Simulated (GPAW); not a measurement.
The system is SnO.

```xyz
4
Lattice="3.8137 0.0000 0.0000 0.0000 3.8137 0.0000 0.0000 0.0000 4.8869" Properties=species:S:1:pos:R:3 pbc="T T T"
Sn    1.9068    0.0000    3.7367
Sn    0.0000    1.9068    1.1503
O     0.0000    0.0000    0.0000
O     1.9068    1.9068    0.0000
```

The cell is a database's computed one.

```yaml
Program: GPAW 26.7.0
Task: relaxation of cell and atoms
Functional: PBEsol
Dispersion: D4
Potentials_or_basis: PAW data sets generated in the run's folder for this functional
Cutoff: 800 eV
Basis: pw
k_mesh: 5 × 5 × 4
Occupations: fermi-dirac, width 0.05 eV
Spin: no spin polarisation
```

At the start: pressure -2.5 GPa; volume 17.77 Å³/atom.

Q: How do energy, volume and symmetry change on relaxing?

A: Over 12 steps the energy falls by 11.0 meV/atom and the volume is 16.38 Å³/atom (-7.8 %); space group P4/nmm (No. 129, to 0.05 Å).

The path:
```tsv
step	energy change (eV)	largest force (eV/Å)	pressure (GPa)	volume (Å³)
1	0.0000	0.0190	-2.52	71.08
2	-0.0031	0.0542	-2.27	70.86
3	-0.0195	0.3368	0.23	68.65
4	-0.0224	0.2976	0.35	68.30
5	-0.0291	0.0297	0.11	67.20
6	-0.0298	0.0289	-0.02	67.01
7	-0.0315	0.1158	-0.21	66.65
8	-0.0345	0.1985	-0.38	66.15
9	-0.0392	0.2262	-0.49	65.59
10	-0.0425	0.1428	-0.35	65.37
11	-0.0438	0.0405	-0.11	65.45
12	-0.0440	0.0023	-0.01	65.52
```

Final structure:
```yaml
crystal:
  lattice:
    - [3.77199, 0.00000, 0.00000]
    - [0.00000, 3.77199, 0.00000]
    - [0.00000, 0.00000, 4.60504]
  atoms:
    - { symbol: Sn, position: [0.50000, 0.00000, 0.74947] }
    - { symbol: Sn, position: [0.00000, 0.50000, 0.25053] }
    - { symbol: O, position: [0.00000, 0.00000, 0.00000] }
    - { symbol: O, position: [0.50000, 0.50000, 0.00000] }
```

Caveat: the real-space grid changes only in steps as the cell moves; pairwise dispersion overbinds metals, which lowers pressure and volume.

Timing: the PBEsol+D4 cell relaxation behind this (4 atoms in its input) needed 4.9 min on one thread of Arm Neoverse V2. The host was shared with other jobs, which can slow a run.
